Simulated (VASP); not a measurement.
Set up this calculation in VASP 6.6.1, as the native input.

```yaml
Task: relaxation of cell and atoms
Functional: PBE
Potentials_or_basis: VASP PAW PBE potentials, release 64 (Ba_sv, H)
Cutoff: 600 eV
k_mesh: 12 × 12 × 12
Occupations: gaussian, width 0.1 eV
Spin: no spin polarisation
Dipole_correction: no
Further_INCAR_settings: ALGO = Normal; EDIFF = 1e-07; IBRION = 2; EDIFFG = -0.01; NSW = 80; ISIF = 3
```

The structure of BaH lies in POSCAR:

```
BaH
1.0
    0.0000000000      2.9847699851      2.9847699851
    2.9847699851      0.0000000000      2.9847699851
    2.9847699851      2.9847699851      0.0000000000
Ba H
1 1
Direct
    0.0000000000      0.0000000000      0.0000000000
    0.5000000000      0.5000000000      0.5000000000
```

The cell isn't the ideal one: Cs -> Ba on all its sites, in the parent's cell.

One way to write it, as run:

INCAR

```
PREC = Accurate
ENCUT = 600
EDIFF = 1E-7
ISMEAR = 0
SIGMA = 0.1
LREAL = F
LASPH = T
NELM = 100
ALGO = Normal
ISIF = 3
LWAVE = F
LCHARG = F
GGA = PE
IBRION = 2
NSW = 80
EDIFFG = -0.01
```

KPOINTS

```
regular mesh
0
Gamma
  12 12 12
```

Potentials or basis: VASP PAW PBE potentials, release 64 (Ba_sv, H).

The run is started by

```sh
$ cat potpaw_PBE.64/Ba_sv/POTCAR potpaw_PBE.64/H/POTCAR > POTCAR
$ mpirun -np 1 vasp_std > vasp.out
```

Results of the run:

```yaml
Relaxed_volume: 25.00 Å³/atom
Relaxed_cell: a = 4.135 Å, b = 4.135 Å, c = 4.135 Å, α = 60.00°, β = 60.00°, γ = 60.00°
Space_group_after_relaxing_to_0.05_Å: Fm-3m (No. 225)
Energy_gained_by_relaxing: 6.9 meV/atom
Ionic_steps: 3
Pressure_after_relaxing: -0.1 GPa
Band_gap_on_the_k_mesh: none (metal or under the smearing width)
```

Run time: 94 s on 1 thread of Intel(R) Xeon(R) Platinum 8259CL CPU @ 2.50GHz (Skylake/Cascade Lake) (shared host), peak memory 0.24 GiB.
